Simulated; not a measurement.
**TiO: iterations to self-consistency**

All numbers below come from an electronic-structure code, DFT PBE, scalar-relativistic, plane waves, PAW.

```
CELL_PARAMETERS angstrom
4.98909 0.00000 0.00000
-2.49454 4.32068 0.00000
0.00000 0.00000 2.87331
ATOMIC_POSITIONS crystal
Ti 0.66667 0.33333 0.50000
Ti 0.33333 0.66667 0.50000
Ti 0.00000 0.00000 0.00000
O 0.60556 0.60556 0.00000
O 0.39444 0.00000 0.00000
O 0.00000 0.39444 0.00000
```

The plane-wave cutoff is 420 eV. The Γ-centred k-mesh is 12×12×12 and the occupation rule is Gaussian smearing, 0.1 eV. The spin treatment is unpolarised.

Each run starts from superposed atomic densities and uses the program's default quasi-Newton mixer with a history of 8 with its automatic preconditioner, at most 120 iterations and the default threshold on the density residual; only the mixing step differs.

```csv
mixing step,iterations,converged,"density residual (eV) at iterations 1, 3, 5"
0.02,11,yes,17 0.4 0.35
0.4,10,yes,17 0.23 0.0047
0.6,10,yes,17 0.38 0.018
0.8,10,yes,17 0.72 0.058
1,10,yes,17 0.84 0.15
```

This form isn't the usual stable structure of the compound.

Cost: 5 runs of about 5.2 core-minutes in all, on Arm Neoverse N1 (shared hosts).